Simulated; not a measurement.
# Density of states of CaI$_{2}$

```cif
data_structure
_symmetry_space_group_name_H-M 'P 1'
_symmetry_Int_Tables_number 1
_cell_length_a 4.5290
_cell_length_b 4.5290
_cell_length_c 7.2098
_cell_angle_alpha 90.000
_cell_angle_beta 90.000
_cell_angle_gamma 120.000
_cell_volume 128.07
loop_
_atom_site_label
_atom_site_type_symbol
_atom_site_fract_x
_atom_site_fract_y
_atom_site_fract_z
_atom_site_occupancy
Ca1 Ca 0.00000 0.00000 0.00000 1
I1 I 0.33333 0.66667 0.24430 1
I2 I 0.66667 0.33333 0.75570 1
```

The runs use the primitive cell with vectors (4.529, 0.000, 0.000), (-2.264, 3.922, 0.000), (0.000, 0.000, 7.210) Å, to which the k mesh refers.

The cell is the one relaxed in the Materials Project (mp-30031), not relaxed further here; entries there can be hypothetical.

Spin–orbit coupling is left out, though it moves levels of the heavy atoms by tenths of an eV or more.

These are results of DFT, r2SCAN, all-electron LAPW, scalar-relativistic, not measurements.

Settings: a Γ-centred 6×6×4 k mesh, Fermi–Dirac smearing of 0.01 eV, basis error target 1 meV/atom, no spin polarisation.

States per eV and cell, averaged over 0.4 eV, from -2.5 to 0.1 eV, with energies (bin centres) from the valence-band top; empty bins are left out. The partial columns, the largest 3 alone, are projections on Löwdin-orthogonalised atomic shells (those that the program's projection atoms carry: the occupied ones and, for some elements, an empty d or f shell; other empty shells have no column), summed over atoms of an element. Weights on diffuse s and p shells depend on that basis and aren't pure angular character.

| E (eV) | total | I 5p | Ca 4s | I 5s |
| --- | --- | --- | --- | --- |
| -2.4 | 0.83 | 0.71 | 0.11 | 0.01 |
| -2.0 | 6.02 | 5.35 | 0.49 | 0.08 |
| -1.6 | 2.86 | 2.72 | 0.05 | 0.01 |
| -1.2 | 5.78 | 5.57 | 0.05 | 0.01 |
| -0.8 | 9.70 | 9.35 | 0.03 | 0.01 |
| -0.4 | 4.48 | 4.38 | 0.00 | 0.01 |
| 0.0 | 0.33 | 0.33 | 0.00 | 0.00 |

(1) Which of the resolved shells contributes most in the top eV of the valence band?

Answers

(1) I 5p, with 97 % of all states there; Ca 4s follows with 0 %.

Timing: the run behind this (3 atoms in its input) took 30 s of wall time on one thread (processor not recorded). Command: `dft run input.yaml --threads 1 --pin off --max-ram 3072MiB --backend cpu --events-out ev --progress --plain --runs-dir out`. The program was a development build.
